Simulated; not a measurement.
TlI: clamped-ion strain scan

Theory: DFT LDA, scalar-relativistic, plane waves, PAW. Settings: plane waves to 420 eV, k-mesh 6×6×6 (Γ-centred), Gaussian smearing 0.05 eV. Spin–orbit coupling is left out, which can shift energies with elements as heavy as these. No spin polarisation. Energies are free energies at this smearing, counted from the undisturbed cell; pressure is positive in compression.

Zero of the scan (as given, not relaxed at this level; it stands at -2.0 GPa, and it needn't be the usual structure):

```
Tl I
1.0
     2.29100   -6.46000    0.00000
     2.29100    6.46000    0.00000
     0.00000    0.00000    5.25100
Tl I
2 2
Direct
  0.60800 0.39200 0.25000
  0.39200 0.60800 0.75000
  0.86670 0.13330 0.25000
  0.13330 0.86670 0.75000
```

The cell is strained by ε times the Voigt pattern (0, 0, 0, 0, 0, 1) (xx, yy, zz, yz, xz, xy; engineering shear) with fractional coordinates fixed.

| ε | ΔE (meV/atom) |
| --- | --- |
| -0.0200 | 0.1 |
| -0.0100 | 0.0 |
| 0.0000 | 0.0 |
| 0.0025 | 0.0 |
| 0.0050 | 0.0 |
| 0.0075 | 0.0 |
| 0.0125 | 0.0 |
| 0.0150 | 0.1 |
| 0.0175 | 0.1 |

Task: Predict the stress summed along the pattern (GPa, tension positive) at each point.

Result:
```
      ε  stress summed along the pattern (GPa, tension positive)
-0.0200                                                  -0.0610
-0.0100                                                  -0.0305
 0.0000                                                   0.0000
 0.0025                                                   0.0076
 0.0050                                                   0.0152
 0.0075                                                   0.0229
 0.0125                                                   0.0381
 0.0150                                                   0.0457
 0.0175                                                   0.0533
```

Time and hardware: 9 of the runs behind this (LDA single point; inputs of 4 atoms) took 15 to 32 s of wall time each (median 22 s), on one thread of Arm Neoverse V1. Launch command: `dft run input.yaml --threads 1 --pin off --max-ram 2560MiB --backend cpu --events-out ev --progress --plain --runs-dir out`. The hosts were shared, so the times are rough. The program was a development build.
